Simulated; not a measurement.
# LuNi2Ge2 (I4/mmm): reference runs, part 2 of 2

The steps go on from the part before.

### Step 3. Single point, PBE, collinear spin, ferromagnetic start (atoms moved at random, drawn with an rms of 0.05 Å)

Input file input.yaml:

```yaml
crystal:
  lattice:
    - [-1.9929270054, 1.9929270054, 4.8354925014]
    - [1.9929270054, -1.9929270054, 4.8354925014]
    - [1.9929270054, 1.9929270054, -4.8354925014]
  atoms:
    - { symbol: Lu, position: [-0.0015, -0.005588, -0.004043] }
    - { symbol: Ge, position: [0.370829, 0.36677, -0.008546] }
    - { symbol: Ge, position: [0.624563, 0.618879, -0.013428] }
    - { symbol: Ni, position: [0.748056, 0.260636, 0.502362], spin: 1.0 }
    - { symbol: Ni, position: [0.253779, 0.749984, 0.508953], spin: 1.0 }
hamiltonian:
  xc: pbe
  pseudopotentials: { kind: paw }
magnetization:
  spin_polarized: true
kpoints:
  mp_grid: { grid: [9, 9, 9] }
scf:
  occupations: { method: fermi_dirac, width: 0.05 }
output:
  forces: true
  stress: true
  eigenvalues: true
```

Potentials or basis: built-in PAW.

On the command line:

```console
$ dft run input.yaml --threads 2 --pin off --max-ram 5120MiB --backend cpu --events-out ev --progress --plain --runs-dir out
```

What it wrote:

```text
Warning: RAYON_NUM_THREADS=2 ignored (pool sized by the plan → 2); use --threads N
Engine: dft, x86_64-unknown-linux-gnu
Pseudopotentials: kind: paw
Pseudopotential: Lu, paw, valence charge 25, recommended cutoff 420 eV (normal), Lu.paw
Pseudopotential: Ge, paw, valence charge 14, recommended cutoff 420 eV (normal), Ge.paw
Pseudopotential: Ni, paw, valence charge 18, recommended cutoff 420 eV (normal), Ni.paw
Functional definition: PBE
  parameter kappa = 0.804
  parameter beta = 0.06672455060314922
  exchange = pbe_x(kappa = kappa, mu = beta*pi^2/3)
  correlation = pbe_c(beta = beta)
Crystal: 5 atoms, lattice volume = 76.822 Å³
Basis set: ecut = 420 eV, 1493 PW (Γ), exchange–correlation on 80×80×80 points (8 copies of the dense FFT grid, shifted against one another)
Bands: 55, of which v1, the nominal top of the filled ones, is band 45 counted from 1 (44 counted from 0)
Symmetry: 1 space group operations
Space group: P1 (ITA 1), of the structure as read, at distance tolerance 4.3e-5 Å
Magnetic group: BNS 1.1 (UNI 1), of the structure as read, at distance tolerance 4.3e-5 Å
k-points: 365 of 729 (time reversal used)
Non-local potential: Lu, projectors of the file, l = 0: 3, l = 1: 2, l = 2: 2, l = 3: 3
Non-local potential: Ge, projectors of the file, l = 0: 2, l = 1: 2, l = 2: 3, l = 3: 1
Non-local potential: Ni, projectors of the file, l = 0: 3, l = 1: 2, l = 2: 3, l = 3: 1
PAW form: soft (Blöchl's): semilocal exchange-correlation on the pseudo side does not see the compensation charge
PAW one-centre angular grid: Lu, 590 points (default); XC on 64 Gauss nodes
[... 22 lines left out ...]
SCF iter  14: F=—  HF=-35004.886914 eV  |F-HF|=—  |Δ(HF+E_count)|=   8.14e-7  Δρ=2.66e-5 (↑2.66e-5 ↓2.10e-5)  dr2=1.46e-6  dr2_m=7.49e-9  M=0.000 μB ∫|m|=0.000 μB  β_m=0.75  ethr=6.97e-9  ⟨swp⟩=2.0  Hψ=68800  notcnv=0  defer=1701
SCF iter  15: F=—  HF=-35004.886914 eV  |F-HF|=—  |Δ(HF+E_count)|=   6.99e-8  Δρ=8.61e-6 (↑8.61e-6 ↓7.27e-6)  dr2=1.52e-7  dr2_m=4.31e-10  M=0.000 μB ∫|m|=0.000 μB  β_m=0.87  ethr=1.64e-9  ⟨swp⟩=2.0  Hψ=69015  notcnv=0  defer=1701
SCF iter  16: F=—  HF=-35004.886914 eV  |F-HF|=—  |Δ(HF+E_count)|=   1.45e-8  Δρ=3.17e-6 (↑3.17e-6 ↓3.03e-6)  dr2=2.60e-8  dr2_m=6.74e-12  M=0.000 μB ∫|m|=0.000 μB  β_m=0.78  ethr=1.71e-10  ⟨swp⟩=2.2  Hψ=71962  notcnv=0  defer=1701
SCF iter  17: F=-35004.886914 eV  HF=-35004.886914 eV  |F-HF|=1.71e-8  |Δ(HF+E_count)|=   1.16e-9  Δρ=2.62e-6 (↑2.61e-6 ↓2.62e-6)  dr2=1.64e-8  dr2_m=1.69e-12  M=-0.000 μB ∫|m|=0.000 μB  ethr=2.92e-11  ⟨swp⟩=11.2  Hψ=215895  notcnv=0
SCF 1 converged in 17 iterations: F = -35004.886914 eV  dr2 = 1.64e-8
WARN: the starting moments were not kept: the SCF closed with an absolute magnetisation of 1.4e-6 μB, where they sum to 2 μB in size (2 sites). That is at most 0.1 of that sum. Measured as dr2_m measures the in/out step, that magnetisation stands 1.3e-12 eV from none, at or under the dr2_threshold of 1.0e-7 eV: it is no larger than a step whose dr2_m would equal this threshold. The system may hold no moment; this SCF shows only that its start led to no more than that. To try another start: raise the starting moments (crystal.atoms[].spin, magnetization.per_species, magnetization.initial_magnetization, or on a non-collinear deck that types none of these the spinor_matrix: blocks that start its atoms; where the total moment is fixed, keep their sum and leave initial_magnetization as it is; typed ones take the place of any that the run laid by itself, positive ones on a crystal's lanthanoids without a Hubbard term where scf.initial_density.shell_occupations: [] is typed) or, if the notice of its spin-set hold's release reads "site moments contracting" or "site moments show no strong build", lengthen the hold (scf.mixing.spin_hold: { on: { confirm: 4 } }). Each may lead to a state that holds a moment. A second SCF, from the converged charge density, with the starting moments and any scf.initial_density.shell_occupations laid on it anew, would have followed, and was not run: the deck does not ask for one (magnetization.retry_lost_moments is false, the default). To let it run, set magnetization.retry_lost_moments: true and run the deck again, where that key's refused combinations let it; where memory then withholds it, that run's warning says so.
SCF converged after 17 iterations
Magnetization: -0.0000 μB (44.5000 up, 44.5000 down)
Absolute magnetization: 0.0000 μB (∫|ρ↑−ρ↓|, with the PAW one-centre terms)
Spin contamination: 0.0000 ħ² per cell (⟨S²⟩ above its minimum at these occupations)
Per-site moments (μB) at R_I (Å): [(1.0440695360442012e-7, 1.2608605626777643), (1.5008415660982204e-8, 0.9473235697039267), (1.4620866039384446e-8, 0.9349081540484213), (-3.1614049471811174e-7, 0.9371059231627388), (-5.958212443227231e-7, 0.9349081540484213)]
Free energy (F): -35004.886914 eV
Harris-Foulkes:  -35004.886914 eV  (|F-HF|=1.71e-8)
Internal energy: -35004.861940 eV  (E = F + TS)
E sigma→0 (E₀):  -35004.874427 eV
Entropy (-TS):   -0.024974 eV (-4.995 meV/atom)
Fermi energy:    16.057796 eV
--- Per-component energies (eV) ---
  E_band       = -680.873732
  E_kinetic    = 1216.533709
  E_local      = -18003.596383  (includes V_loc(G=0)·N_el)
  E_nonlocal   = 2690.597938
  E_hartree    = 7681.957491
  E_xc         = -543.306359
  E_vxc        = -612.283739  (∫ρ·V_xc dr)
  E_paw        = -14680.125432  (= ΣΔE_a)
  E_vpaw       = -1336.049582  (= ΣTr[D̂ρ^β])
  E_aug_tail   = 0.001662  (compensation charges beyond the density's cutoff)
  E_ewald      = -13366.924567
  E_smearing   = -0.024974  (= −TS)
  E_closure    = 0.000000  (closes the sum)
  Σ components = -35004.886914   (vs F -35004.886914, Δ=0.00e0)
--- Forces (eV/Å), atoms counted from 1 ---
  atom   1  Lu    -0.03607136    -0.05146011     0.09000052
  atom   2  Ge     0.27777764    -0.09233855     0.23164363
  atom   3  Ge     0.58458453     0.42167429    -0.39700127
  atom   4  Ni    -0.56198802     0.12976952    -0.13092487
  atom   5  Ni    -0.26429558    -0.40764666     0.20628613
  max |Σ_I F_I| component: 7.21e-6 eV/Å
--- Stress (GPa, compression-positive) ---
        4.161706      -0.049293      -0.583260
       -0.049293       5.840629      -1.088818
       -0.583260      -1.088818       4.488012
  P = ⅓ Tr σ = 4.8301 GPa (48.301 kbar)
--- Band table (eV; the first three rows and the last of 730) ---
  k-point 0 ↑: bands = ["-87.1597", "-87.1550", "-47.6079", "-47.6066", "-47.5776", "-47.5627", "-47.5516", "-47.5330", "-40.1536", "-10.8349", "-10.8293", "-10.8283", "-8.3373", "-8.2525", "-8.2511", "-8.1851", "-8.1788", "-8.1752", "-8.1739", "-8.1672", "-8.1454", "-8.1153", "4.0837", "8.4683", "10.2436", "11.0489", "11.0511", "11.0613", "11.0789", "11.0799", "11.0848", "11.1150", "12.6433", "12.7004", "13.1689", "13.2736", "13.8013", "13.8389", "14.3806", "14.5480", "14.7022", "14.7904", "14.8242", "15.2572", "15.7410", "17.9397", "17.9615", "19.2098", "19.2864", "20.1113", "20.4335", "20.8520", "21.8648", "21.9347", "25.7461"]
  k-point 1 ↑: bands = ["-87.1595", "-87.1552", "-47.6081", "-47.6056", "-47.5773", "-47.5632", "-47.5513", "-47.5342", "-40.1533", "-10.8427", "-10.8368", "-10.8272", "-8.3372", "-8.2557", "-8.2517", "-8.1841", "-8.1784", "-8.1747", "-8.1734", "-8.1649", "-8.1461", "-8.1153", "4.3003", "8.4232", "10.4173", "11.0478", "11.0559", "11.0610", "11.0782", "11.0797", "11.0895", "11.1095", "12.2864", "12.6753", "13.2389", "13.2576", "13.3215", "14.0136", "14.3215", "14.5205", "14.5565", "14.6493", "14.7463", "15.4943", "15.5367", "16.7556", "18.5511", "19.3472", "19.9190", "20.5677", "20.9283", "21.4758", "22.0394", "22.5907", "23.8127"]
  k-point 2 ↑: bands = ["-87.1590", "-87.1557", "-47.6089", "-47.6036", "-47.5771", "-47.5650", "-47.5489", "-47.5363", "-40.1525", "-10.8625", "-10.8559", "-10.8230", "-8.3369", "-8.2627", "-8.2520", "-8.1819", "-8.1786", "-8.1733", "-8.1711", "-8.1615", "-8.1470", "-8.1149", "4.8763", "8.3418", "10.5736", "11.0570", "11.0595", "11.0673", "11.0677", "11.0801", "11.1072", "11.1442", "11.8311", "12.2175", "12.6975", "13.3485", "13.3754", "14.2068", "14.2494", "14.4055", "14.4203", "14.4582", "14.5716", "15.2236", "15.6220", "16.0430", "19.5283", "19.7177", "19.7420", "20.6384", "21.0283", "21.6732", "22.0897", "23.6068", "24.2778"]
  k-point 364 ↓: bands = ["-87.1587", "-87.1560", "-47.6088", "-47.6030", "-47.5789", "-47.5650", "-47.5466", "-47.5377", "-40.1521", "-10.8853", "-10.8542", "-10.8215", "-8.3373", "-8.2643", "-8.2562", "-8.1809", "-8.1763", "-8.1738", "-8.1687", "-8.1594", "-8.1483", "-8.1144", "5.3953", "7.8755", "10.7642", "11.0341", "11.0628", "11.0669", "11.0748", "11.0807", "11.0925", "11.1929", "11.4859", "12.1087", "12.8106", "13.2921", "13.4537", "13.8341", "14.0189", "14.1313", "14.3173", "14.4626", "14.7669", "15.3847", "15.8274", "16.3746", "18.9114", "19.6664", "20.2554", "20.3347", "20.7058", "21.6626", "22.4363", "23.7313", "24.4604"]
```

It took 3.5 min on 2 threads of INTEL XEON PLATINUM 8581C at 2.10GHz (Emerald Rapids), shared host; peak memory 2.1 GiB.

Results:

```yaml
Free_energy: -35004.8869 eV
Pressure: 4.8 GPa
Largest_force: 0.823 eV/Å
Band_gap_on_the_k_mesh: none (metal or under the smearing width)
Net_moment: 0.00 μB per cell
Absolute_moment: 0.00 μB per cell
```

Forces on the atoms (eV/Å):
```
Lu  -0.036 -0.051  0.090
Ge   0.278 -0.092  0.232
Ge   0.585  0.422 -0.397
Ni  -0.562  0.130 -0.131
Ni  -0.264 -0.408  0.206
```

Stress tensor (GPa, compression positive):
```
 4.16 -0.05 -0.58
-0.05  5.84 -1.09
-0.58 -1.09  4.49
```

Levels at points of the mesh, in eV from the Fermi level:
Spin up:
```csv
k point,band 41,band 42,band 43,band 44,band 45,band 46,band 47,band 48
"(0.00, 0.00, 0.00)",-1.36,-1.27,-1.23,-0.80,-0.32,1.88,1.90,3.15
```
Spin down:
```csv
k point,band 40,band 41,band 42,band 43,band 44,band 45,band 46,band 47,band 48,band 49
"(0.00, 0.00, 0.00)",-1.51,-1.36,-1.27,-1.23,-0.80,-0.32,1.88,1.90,3.15,3.23
```

Caveat: spin-orbit coupling is left out, which moves the levels of the heavy elements; the starting moments weren't kept.
